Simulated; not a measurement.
Bulk crystal (Ga$_{2}$AsP) after relaxation:

```
CELL_PARAMETERS angstrom
1.96108 1.13223 6.40863
-1.96108 1.13223 6.40863
0.00000 -2.26446 6.40863
ATOMIC_POSITIONS crystal
Ga 0.99750 0.99750 0.99750
Ga 0.50258 0.50258 0.50258
P 0.62511 0.62511 0.62511
As 0.12481 0.12481 0.12481
```

Miller indices refer to the conventional cell of R3m (No. 160), a = 3.922 Å, b = 3.922 Å, c = 19.226 Å, α = 90.00°, β = 90.00°, γ = 120.00°. The bulk's gap is 0.96 eV.

The (001) slab of 8 planes, 10.4 Å thick with 15 Å of vacuum as cut; outer planes As (top) and Ga (bottom).

All numbers below come from DFT PBEsol, scalar-relativistic, plane waves, PAW. Cutoff 420 eV; k points 9×9×1 on the computed 8-atom cell (Γ-centred); Gaussian smearing, width 0.05 eV; no spin polarisation. The cell repeats along c with a dipole correction in the vacuum.

This cut of an insulator is polar or leaves open shells, so the slab is metallic here; real surfaces compensate by reconstruction or adsorbates.

Results for the relaxed slab:

```yaml
Surface_energy_mean_of_both_faces: 1.33 J/m²
Gap_of_the_slab_on_the_mesh: none (metal or semimetal)
Work_function: 6.07 eV (top), 3.52 eV (bottom)
Dipole_of_the_slab_along_+c_per_cell: -0.19 e·Å
```

Relaxation lowers the energy by 0.042 J/m² a face; the largest move is 0.139 Å.

```csv
plane (bottom to top),atoms,"spacing to next, bulk (Å)",relaxed (Å),change (%)
1,Ga,0.751,0.636,-15.3
2,P,2.356,2.442,+3.7
3,Ga,0.854,0.827,-3.2
4,As,2.448,2.524,+3.1
5,Ga,0.751,0.690,-8.1
6,P,2.356,2.422,+2.8
7,Ga,0.854,0.960,+12.4
8,As,,,
```

Wall times, where recorded: PBEsol cell relaxation (4 atoms), 21 s on 4 threads of Intel Xeon 6975P-C (Granite Rapids); PBEsol single point (8 atoms), 30 s on one thread of Arm Neoverse V2; PBEsol relaxation (8 atoms), 2.6 min on one thread of Arm Neoverse V2. Each time covers all that its run computed. The hosts were shared, so the times are rough. The program was a development build.
